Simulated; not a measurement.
# BaHgO2: a two-dimensional strain map

The task, for BaHgO2: map the energy over biaxial and axial strain.

Program: an electronic-structure code. Level of theory: DFT LDA, scalar-relativistic, plane waves, PAW. These are calculated values, not measurements.

### Step 1. The starting structure

Symmetry: R-3m, No. 166, trigonal system. Conventional cell: a = 4.160 Å, b = 4.160 Å, c = 19.509 Å, α = 90.00°, β = 90.00°, γ = 120.00°. Ba (site symmetry -3m) is surrounded by 6 O at 2.72 Å. Hg (site symmetry -3m) is surrounded by 2 O at 1.98 Å. O (site symmetry 3m) is surrounded by 1 Hg at 1.98 Å and 3 Ba at 2.72 Å.

Structure file:

```cif
data_structure
_symmetry_space_group_name_H-M 'R-3m:H'
_symmetry_Int_Tables_number 166
_cell_length_a 4.1602
_cell_length_b 4.1602
_cell_length_c 19.5085
_cell_angle_alpha 90.000
_cell_angle_beta 90.000
_cell_angle_gamma 120.000
_cell_volume 292.40
loop_
_atom_site_label
_atom_site_type_symbol
_atom_site_symmetry_multiplicity
_atom_site_Wyckoff_symbol
_atom_site_fract_x
_atom_site_fract_y
_atom_site_fract_z
_atom_site_occupancy
Ba1 Ba 3 b 0.66667 0.33333 0.83333 1
Hg1 Hg 3 a 0.00000 0.00000 0.00000 1
O1 O 6 c 0.00000 0.00000 0.89839 1
```

Source of the structure: the Materials Project (structure only).

### Step 2. Probe: one point at the start

The input, input.yaml:

```yaml
crystal:
  lattice:
    - [2.0800991377, 1.2009457971, 6.5028489148]
    - [-2.0800991377, 1.2009457971, 6.5028489148]
    - [0.0, -2.4018915942, 6.5028489148]
  atoms:
    - { symbol: Ba, position: [0.5, 0.5, 0.5] }
    - { symbol: Hg, position: [0.0, 0.0, 0.0] }
    - { symbol: O, position: [0.89838905, 0.89838905, 0.89838905] }
    - { symbol: O, position: [0.10161095, 0.10161095, 0.10161095] }
basis:
  ecutwfc: 420
kpoints:
  mp_grid: { grid: [6, 6, 6] }
hamiltonian:
  xc: lda
scf:
  occupations: { method: gaussian, width: 0.1 }
output:
  forces: true
  stress: true
  eigenvalues: true
```

Standard output, shortened:

```text
[...]
SCF converged after 7 iterations
Free energy (F): -20413.977345 eV
[...]
E sigma→0 (E₀):  -20413.977345 eV
Fermi energy:    6.780067 eV
[...]
--- Forces (eV/Å), atoms counted from 1 ---
  atom   1  Ba    -0.00000000    -0.00000000    -0.00000000
  atom   2  Hg    -0.00000000     0.00000000    -0.00000000
  atom   3  O      0.00000000     0.00000000     0.46020039
  atom   4  O     -0.00000000    -0.00000000    -0.46020039
[...]
--- Stress (GPa, compression-positive) ---
       -3.481089      -0.000000      -0.000000
       -0.000000      -3.481089       0.000000
       -0.000000      -0.000000      -7.863556
  P = ⅓ Tr σ = -4.9419 GPa (-49.419 kbar)
--- Band table (eV; the first three rows and the last of 32) ---
  k-point 0: bands = ["-108.4607", "-56.8864", "-56.6796", "-56.6796", "-19.3402", "-10.5274", "-10.1221", "-4.2053", "-4.2004", "-4.2004", "-0.9593", "-0.3598", "-0.3598", "0.0386", "0.0386", "1.4401", "3.6716", "4.6657", "4.6657", "4.7800", "4.7800", "7.9147", "11.9159", "12.0901", "12.3031"]
[...]
```

Run time: 4 s. Hardware: 1 thread of an Arm CPU, shared host; peak memory 0.37 GiB.

No relaxation comes first: the listed cell is the starting point.

### Step 3. The reference: the undisturbed cell on the scan's mesh

Changes to input.yaml since step 2:

```diff
@@ -13,3 +13,3 @@
 kpoints:
-  mp_grid: { grid: [6, 6, 6] }
+  mp_grid: { grid: [9, 9, 9] }
 hamiltonian:
@@ -17,3 +17,3 @@
 scf:
-  occupations: { method: gaussian, width: 0.1 }
+  occupations: { method: gaussian, width: 0.05 }
 output:
```

Standard output, shortened:

```text
Warning: RAYON_NUM_THREADS=1 ignored (pool sized by the plan → 1); use --threads N
[...]
Pseudopotentials: kind: paw
Pseudopotential: Ba, paw, valence charge 10, recommended cutoff 420 eV (normal), Ba.paw
Pseudopotential: Hg, paw, valence charge 20, recommended cutoff 420 eV (normal), Hg.paw
Pseudopotential: O, paw, valence charge 6, recommended cutoff 420 eV (normal), O.paw
Functional definition: SPW92
[...]
Crystal: 4 atoms, lattice volume = 97.468 Å³
Basis set: ecut = 420 eV, 1887 PW (Γ), FFT grids on a1−a3, a2−a3, a3
Bands: 26, of which v1, the nominal top of the filled ones, is band 21 counted from 1 (20 counted from 0)
Symmetry: 12 space group operations
Space group: R-3m (ITA 166), of the structure as read, at distance tolerance 4.6e-5 Å
k-points: 85 of 729
[...]
SCF iter   1: F=—  HF=-20414.013902 eV  |F-HF|=—  |Δ(HF+E_count)|=         —  Δρ=1.23e-2  dr2=1.55e-1  ethr=1.77e-3  ⟨swp⟩=8.1  Hψ=11337  notcnv=0
[...]
SCF iter   7: F=-20413.977433 eV  HF=-20413.977433 eV  |F-HF|=1.30e-8  |Δ(HF+E_count)|=   3.94e-7  Δρ=5.04e-6  dr2=3.00e-8  ethr=2.38e-10  ⟨swp⟩=8.0  Hψ=11248  notcnv=0
[...]
SCF converged after 7 iterations
Free energy (F): -20413.977433 eV
[...]
E sigma→0 (E₀):  -20413.977433 eV
Fermi energy:    6.770261 eV
[...]
--- Forces (eV/Å), atoms counted from 1 ---
  atom   1  Ba     0.00000000     0.00000000     0.00000000
  atom   2  Hg    -0.00000000    -0.00000000    -0.00000000
  atom   3  O      0.00000000    -0.00000000     0.46015752
  atom   4  O     -0.00000000     0.00000000    -0.46015752
[...]
--- Stress (GPa, compression-positive) ---
       -3.480723      -0.000000      -0.000000
       -0.000000      -3.480723       0.000000
       -0.000000      -0.000000      -7.863051
  P = ⅓ Tr σ = -4.9415 GPa (-49.415 kbar)
--- Band table (eV; the first three rows and the last of 85) ---
[... band rows left out ...]
[...]
```

Run time: 9.8 s. Hardware: 1 thread of an Arm CPU, shared host; peak memory 0.45 GiB.

The reference gives a free energy of -20413.9774 eV, pressure -4.94 GPa, largest force 0.460 eV/Å and gap on the mesh 2.29 eV.

### Step 4. The scan: a two-dimensional strain map

The cell is strained by p along both x and y and by q along z, with fractional coordinates fixed.

### Step 5. Point p = -0.050, q = -0.050

Changes to input.yaml since step 3:

```diff
@@ -2,5 +2,5 @@
   lattice:
-    - [2.0800991377, 1.2009457971, 6.5028489148]
-    - [-2.0800991377, 1.2009457971, 6.5028489148]
-    - [0.0, -2.4018915942, 6.5028489148]
+    - [1.9760941808, 1.1408985072, 6.1777064691]
+    - [-1.9760941808, 1.1408985072, 6.1777064691]
+    - [0.0, -2.2817970145, 6.1777064691]
   atoms:
```

Standard output, shortened:

```text
Warning: RAYON_NUM_THREADS=1 ignored (pool sized by the plan → 1); use --threads N
[...]
[... 5 set-up lines as earlier in the session ...]
[...]
Crystal: 4 atoms, lattice volume = 83.567 Å³
Basis set: ecut = 420 eV, 1671 PW (Γ), FFT grids on a1−a3, a2−a3, a3
Bands: 26, of which v1, the nominal top of the filled ones, is band 21 counted from 1 (20 counted from 0)
[... 1 set-up line as earlier in the session ...]
Space group: R-3m (ITA 166), of the structure as read, at distance tolerance 4.4e-5 Å
k-points: 85 of 729
[...]
SCF iter   1: F=—  HF=-20414.005886 eV  |F-HF|=—  |Δ(HF+E_count)|=         —  Δρ=1.22e-2  dr2=1.26e-1  ethr=1.77e-3  ⟨swp⟩=8.2  Hψ=11852  notcnv=0
[...]
SCF iter   7: F=-20413.974334 eV  HF=-20413.974334 eV  |F-HF|=6.85e-9  |Δ(HF+E_count)|=   2.12e-7  Δρ=4.22e-6  dr2=1.91e-8  ethr=2.38e-10  ⟨swp⟩=7.8  Hψ=11014  notcnv=0
[...]
SCF converged after 7 iterations
Free energy (F): -20413.974334 eV
[...]
E sigma→0 (E₀):  -20413.974334 eV
Fermi energy:    8.874693 eV
[...]
--- Forces (eV/Å), atoms counted from 1 ---
  atom   1  Ba    -0.00000000     0.00000000    -0.00000000
  atom   2  Hg     0.00000000     0.00000000     0.00000000
  atom   3  O      0.00000000     0.00000000    -1.04627784
  atom   4  O     -0.00000000    -0.00000000     1.04627784
[...]
--- Stress (GPa, compression-positive) ---
        3.511909       0.000000       0.000000
        0.000000       3.511909      -0.000000
        0.000000      -0.000000      13.068322
  P = ⅓ Tr σ = 6.6974 GPa (66.974 kbar)
--- Band table (eV; the first three rows and the last of 85) ---
[... band rows left out ...]
[...]
```

It took 8.9 s on 1 thread of an Arm CPU, shared host; peak memory 0.43 GiB.

### Step 6. At p = -0.050, q = 0.000

Changes to input.yaml since step 5:

```diff
@@ -2,5 +2,5 @@
   lattice:
-    - [1.9760941808, 1.1408985072, 6.1777064691]
-    - [-1.9760941808, 1.1408985072, 6.1777064691]
-    - [0.0, -2.2817970145, 6.1777064691]
+    - [1.9760941808, 1.1408985072, 6.5028489148]
+    - [-1.9760941808, 1.1408985072, 6.5028489148]
+    - [0.0, -2.2817970145, 6.5028489148]
   atoms:
```

Standard output, shortened:

```text
[...]
SCF converged after 7 iterations
Free energy (F): -20414.047414 eV
[...]
E sigma→0 (E₀):  -20414.047414 eV
Fermi energy:    7.921824 eV
[...]
--- Forces (eV/Å), atoms counted from 1 ---
  atom   1  Ba     0.00000000     0.00000000     0.00000000
  atom   2  Hg    -0.00000000    -0.00000000     0.00000000
  atom   3  O      0.00000000    -0.00000000     0.91411313
  atom   4  O     -0.00000000     0.00000000    -0.91411313
[...]
--- Stress (GPa, compression-positive) ---
        1.609932       0.000000       0.000000
        0.000000       1.609932       0.000000
        0.000000       0.000000      -6.143717
  P = ⅓ Tr σ = -0.9746 GPa (-9.746 kbar)
--- Band table (eV; the first three rows and the last of 85) ---
  k-point 0: bands = ["-107.4427", "-55.8682", "-55.6613", "-55.6613", "-17.8711", "-9.4870", "-9.2728", "-2.6038", "-2.6038", "-2.5160", "0.0086", "0.6821", "0.6821", "1.0337", "1.0337", "2.1557", "4.5876", "5.5909", "5.5909", "5.8776", "5.8776", "9.0364", "13.1878", "13.5325", "13.8497"]
[...]
```

Run time: 9 s. Hardware: 1 thread of an Arm CPU, shared host; peak memory 0.43 GiB.

### Step 7. At p = -0.050, q = 0.050

Changes to input.yaml since step 6:

```diff
@@ -2,5 +2,5 @@
   lattice:
-    - [1.9760941808, 1.1408985072, 6.5028489148]
-    - [-1.9760941808, 1.1408985072, 6.5028489148]
-    - [0.0, -2.2817970145, 6.5028489148]
+    - [1.9760941808, 1.1408985072, 6.8279913605]
+    - [-1.9760941808, 1.1408985072, 6.8279913605]
+    - [0.0, -2.2817970145, 6.8279913605]
   atoms:
```

Standard output, shortened:

```text
Warning: RAYON_NUM_THREADS=1 ignored (pool sized by the plan → 1); use --threads N
[...]
[... 5 set-up lines as earlier in the session ...]
[...]
Crystal: 4 atoms, lattice volume = 92.363 Å³
Basis set: ecut = 420 eV, 1805 PW (Γ), FFT grids on a1−a3, a2−a3, a3
Bands: 26, of which v1, the nominal top of the filled ones, is band 21 counted from 1 (20 counted from 0)
[... 1 set-up line as earlier in the session ...]
Space group: R-3m (ITA 166), of the structure as read, at distance tolerance 4.5e-5 Å
k-points: 85 of 729
[...]
SCF iter   1: F=—  HF=-20413.747808 eV  |F-HF|=—  |Δ(HF+E_count)|=         —  Δρ=1.34e-2  dr2=1.75e-1  ethr=1.77e-3  ⟨swp⟩=8.2  Hψ=11521  notcnv=0
[...]
SCF iter   7: F=-20413.707360 eV  HF=-20413.707360 eV  |F-HF|=6.18e-9  |Δ(HF+E_count)|=   2.52e-7  Δρ=4.29e-6  dr2=2.16e-8  ethr=2.38e-10  ⟨swp⟩=7.6  Hψ=10008  notcnv=0
[...]
SCF converged after 7 iterations
Free energy (F): -20413.707360 eV
[...]
E sigma→0 (E₀):  -20413.707360 eV
Fermi energy:    6.922774 eV
[...]
--- Forces (eV/Å), atoms counted from 1 ---
  atom   1  Ba    -0.00000000     0.00000000    -0.00000000
  atom   2  Hg    -0.00000000     0.00000000     0.00000000
  atom   3  O      0.00000000    -0.00000000     1.84062908
  atom   4  O      0.00000000     0.00000000    -1.84062908
[...]
--- Stress (GPa, compression-positive) ---
        0.155694       0.000000       0.000000
        0.000000       0.155694       0.000000
        0.000000       0.000000     -17.613252
  P = ⅓ Tr σ = -5.7673 GPa (-57.673 kbar)
--- Band table (eV; the first three rows and the last of 85) ---
[... band rows left out ...]
[...]
```

It took 9.3 s on 1 thread of an Arm CPU, shared host; peak memory 0.44 GiB.

[end of part 1 of 2]
